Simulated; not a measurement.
## LaSe: relaxation of cell and atoms

Computed with DFT, r2SCAN, all-electron LAPW, scalar-relativistic.

Command: `dft run input.yaml --threads 1 --pin off --max-ram 2048MiB --backend cpu --events-out ev --progress --plain --runs-dir out` The run took about 29 s on 1 thread of a shared machine.

```yaml
crystal:
  lattice:
    - [0.0, 3.03, 3.03]
    - [3.03, 0.0, 3.03]
    - [3.03, 3.03, 0.0]
  atoms:
    - { symbol: La, position: [0.0, 0.0, 0.0] }
    - { symbol: Se, position: [0.5, 0.5, 0.5] }
kpoints:
  mp_grid: { grid: [7, 7, 7] }
scf:
  occupations: { method: fermi_dirac, width: 0.02 }
hamiltonian:
  xc: r2scan
  pseudopotentials: { kind: all_electron, lapw: { basis_error: 0.001 } }
output:
  forces: true
  stress: true
relax:
  f_tol: 0.005
  max_steps: 80
  cell: {}
```

Spin–orbit coupling is left out, though it moves levels of the heavy atoms by tenths of an eV or more.

The geometry is COD entry 9008662, unchecked; take it as a test cell.

Each frame lists the cell vectors (Å), then Cartesian positions (Å); symmetry keeps all forces zero. Free energies count from the first step, -297278.6030 eV.

The walk took 5 evaluations in all; steps that aren't listed are left out.

Step 1: E = 0.0 meV, P = 1.82 GPa

```
cell 0.0000 3.0300 3.0300 3.0300 0.0000 3.0300 3.0300 3.0300 0.0000
La    0.0000    0.0000    0.0000
Se    3.0300    3.0300    3.0300
```

Step 2:

```
cell 0.0000 3.0817 3.0817 3.0817 0.0000 3.0817 3.0817 3.0817 0.0000
La    0.0000    0.0000    0.0000
Se    3.0817    3.0817    3.0817
```

Problem. Give the energy, pressure of step 2.

Solution. E = +1.6 meV, P = -1.83 GPa, step rejected
```
La    0.0000    0.0000    0.0000
Se    3.0817    3.0817    3.0817
```

Problem. How does the relaxation end?

Solution. It converges, with a = 6.109 Å, b = 6.109 Å, c = 6.109 Å, α = 90.00°, β = 90.00°, γ = 90.00° (conventional cell, space group Fm-3m). The last solve (on a basis chosen afresh for the final cell, so its energy is not quite comparable) gives E = -7.5 meV, P = 0.00 GPa:
```
cell 0.0000 3.0543 3.0543 3.0543 0.0000 3.0543 3.0543 3.0543 0.0000
La    0.0000    0.0000    0.0000
Se    3.0543    3.0543    3.0543
```
